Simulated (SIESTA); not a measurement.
ScF3 under changes of volume

One of the cells (16.150 Å³/atom); the others are scaled copies at fixed shape and fractional positions:

```xyz
4
Lattice="4.0125 0.0000 0.0000 0.0000 4.0125 0.0000 0.0000 0.0000 4.0125" Properties=species:S:1:pos:R:3 pbc="T T T"
Sc    0.0000    0.0000    0.0000
F     0.0000    0.0000    2.0062
F     0.0000    2.0062    0.0000
F     2.0062    0.0000    0.0000
```

- Program: SIESTA 5.4.2
- Functional: LDA
- Potentials or basis: PseudoDojo 0.4 standard (LDA files)
- Basis: DZP (energy shift 0.002 Ry)
- Grid cutoff: 800 Ry
- Energy shift: 0.002 Ry
- k mesh: 7 × 7 × 7
- Occupations: fermi-dirac, width 0.05 eV
- Spin: no spin polarisation

```csv
volume (Å³/atom),energy over the lowest point (meV/atom),pressure (GPa),gap on the mesh (eV)
15.181,9.36,4.8,6.22
15.504,2.21,2.3,6.12
15.827,0.00,-0.1,6.01
16.150,?,?,?
16.473,8.45,-4.0,5.81
16.796,18.06,-5.6,5.71
17.119,30.84,-7.1,5.61
```

**Question.** What does the run at 16.150 Å³/atom give?

**Answer.** Energy over the lowest point 2.25 meV/atom; pressure -2.1 GPa; gap on the mesh 5.91 eV.

Worked out: A Birch-Murnaghan fit of order 3 (a polynomial in V^(-2/3)) to the other rows has its minimum at 15.82 Å³/atom with B0 = V·E''(V) = 108 GPa and B' = 4.8. It gives 2.26 meV/atom at 16.150 Å³/atom, against the run's 2.25, and -dE/dV = -2.1 GPa, against -2.1. A straight line through the other rows of the gap, of slope -5.08 eV per unit of ln V, gives 5.91 eV, against the run's 5.91.

Energies are extrapolated to zero smearing.

Caveats: semicore shells carry a single zeta, which can move pressures by several GPa and volumes by a few percent; an odd mesh through Γ misses points on the zone boundary, where band edges often lie; the basis of atomic orbitals isn't converged, which shifts pressures, moduli and gaps.

Time and hardware: 7 timed runs behind this (LDA single point; inputs of 4 atoms) needed 50 to 58 s of wall time each (median 53 s), on one thread of Arm Neoverse V1. Launch command of the longest: `siesta < ScF3.fdf > ScF3.out 2>&1`. The hosts were shared with other jobs, which can slow a run.
